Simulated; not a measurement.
# How AlRh stores the work of compression

Theory: DFT PBE, scalar-relativistic, plane waves, PAW. Settings: 420 eV cutoff, 14×14×14 k-mesh, Gaussian smearing of 0.10 eV, no spin polarisation.

The relaxed crystal:

```xyz
2
Lattice="3.0010 0.0000 0.0000 0.0000 3.0010 0.0000 0.0000 0.0000 3.0010" Properties=species:S:1:pos:R:3 pbc="T T T"
Al    0.0000    0.0000    0.0000
Rh    1.5005    1.5005    1.5005
```

Cell and atoms were relaxed at each target pressure within the start's symmetry (Pm-3m), at zero temperature; other phases can be more stable under pressure. H = E + PV with P the target; E is the free energy at the smearing used, whose derivative the pressure is, per atom and counted from zero pressure. The mesh named is that at zero pressure; some other pressures ran on another.

| P (GPa) | V (Å³/atom) | E − E0 (meV) | H − H0 (meV) |
| --- | --- | --- | --- |
| 0 | 13.514 | 0.0 | 0.0 |
| 1 | 13.444 | 0.2 | 84.1 |
| 4 | 13.247 | 3.3 | 334.0 |
| 12 | 12.802 | 25.2 | 984.0 |
| 25 | 12.207 | 92.7 | 1997.5 |
| 50 | 11.366 | 285.7 | 3832.7 |
| 90 | 10.444 | 682.3 | 6549.0 |

Question: Thermodynamics gives dH/dP = V along a relaxed path. Integrate V over P by the trapezoid rule and compare with the computed enthalpies.

Answer: With 1 eV/Å³ = 160.22 GPa, each step adds the mean volume times ΔP / 160.22:
| P (GPa) | ∫V dP (meV) | H − H0 (meV) | difference (meV) |
| --- | --- | --- | --- |
| 1 | 84.1 | 84.1 | 0.0 |
| 4 | 334.0 | 334.0 | 0.0 |
| 12 | 984.4 | 984.0 | 0.4 |
| 25 | 1998.9 | 1997.5 | 1.5 |
| 50 | 3838.0 | 3832.7 | 5.4 |
| 90 | 6560.5 | 6549.0 | 11.5 |

V(P) curves upward, so the trapezoid rule runs high; integrating a smooth curve through the same points puts that excess at about 12.9 meV at 90 GPa, against the 11.5 meV found.

Question: At 90 GPa, how much of the enthalpy change is stored energy and how much is the PV term?

Answer: E rises by 682 meV/atom and PV is 90 × 10.444 / 160.22 = 5867 meV/atom, so PV makes 90 % of ΔH. So between rival structures at high pressure a small difference in volume can outweigh the difference in energy: 1 % of this volume is worth 58.7 meV/atom at this pressure.

Question: What bulk modulus do the lowest pressures give?

Answer: From the pressures that the runs reached, -1.00 GPa (13.583 Å³) and 1.00 GPa (13.444 Å³), B = −ΔP/Δln V = 2.00 / 0.0103 = 195 GPa, a mean over that range.

Cost: 8 of the runs behind this (inputs of 2 atoms) needed 1.1 to 11 s of wall time each (median 8.3 s), on 1 to 4 threads of AMD EPYC 9R45 (Zen 5), where recorded. For example: PBE cell relaxation, 1.1 s on 4 threads. Some hosts were shared, so the times are rough. The program was a development build.
